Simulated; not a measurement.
**PdPt: the effect of functional**

The system is PdPt.

```
Pt Pd
1.0
     1.41053    0.81437    4.64981
    -1.41053    0.81437    4.64981
     0.00000   -1.62874    4.64981
Pt Pd
1 1
Cartesian
  0.0000 0.0000 6.9747
  0.0000 0.0000 0.0000
```

The cell comes from a database or a generator and needn't be the stable form of this composition.

The cell isn't the ideal one: volume scaled by 1.06.

Alike in all runs:

| Property | Result |
| --- | --- |
| Program | unnamed code |
| Task | single point |
| Potentials or basis | built-in PAW |
| k mesh | 11 × 11 × 11 |
| Occupations | fermi-dirac, width 0.05 eV |
| Spin | no spin polarisation |

```tsv
functional	cutoff	pressure (GPa)
LDA	420 eV (not typed: the program's choice for these potentials)	?
PBEsol	420 eV (not typed: the program's choice for these potentials)	-16.4
r2SCAN	500 eV (not typed: the program's choice for these potentials)	-12.0
```

**Question.** What does the run with functional LDA give?

**Answer.** Pressure -21.3 GPa.

Caveats: the PAW data sets come from PBE, with cores solved anew for the run's functional, which leaves a small shift of forces and pressure.

Runs at the PBE level aren't shown here.

Wall-clock times with 2 atoms in the input: LDA single point, 4.2 s; PBEsol single point, 5.3 s; r2SCAN single point, 15 s. They ran on one thread of Intel Xeon at 2.3 GHz. The times give a sense of scale, and aren't a controlled comparison. The hosts were shared with other jobs. The program was a development build.
